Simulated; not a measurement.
CaGaSiH, DFT, PBEsol, all-electron PAW with datasets made for the crystal, scalar-relativistic, run on 1 thread of Arm Neoverse V1 on a shared host.

The geometry is COD entry 4124017, unchecked; take it as a test cell. The listed cell was then made from it by scaling, straining or moving an atom.

Command: `dft run input.yaml --threads 1 --pin off --max-ram 4096MiB --backend cpu --events-out ev --progress --plain --runs-dir out`

```yaml
crystal:
  lattice:
    - [4.1320125178, 0.0, 0.0]
    - [-2.0660062589, 3.5784278092, 0.0]
    - [0.0, 0.0, 4.7628]
  atoms:
    - { symbol: Ca, position: [0.3333333333, 0.6666666667, 0.0] }
    - { symbol: Ga, position: [0.0, 0.0, 0.5568] }
    - { symbol: Si, position: [0.6666666667, 0.3333333333, 0.4337] }
    - { symbol: H, position: [0.0, 0.0, 0.925] }
kpoints:
  mp_grid: { grid: [8, 8, 6] }
scf:
  occupations: { method: fermi_dirac, width: 0.02 }
hamiltonian:
  xc: pbesol
  pseudopotentials: { kind: all_electron, datasets: crystal }
output:
  forces: true
  stress: true
  eigenvalues: true
  efg: { contact_densities: true }
```

Task: How large is the problem that the program sets up?

Result: 50 irreducible k-points, 1107 plane waves at Γ, 18 bands.

Task: Estimate the wall time and the peak memory.

Result: 27 s of wall time for 8 SCF iterations, with a peak of 0.78 GiB. Times on shared machines scatter by tens of per cent.

Task: And the same cell and mesh by PAW (frozen-core files), asked for forces, stress, eigenvalues, efg, on the same hardware?

Result: 9.5 s, peak memory 0.41 GiB.
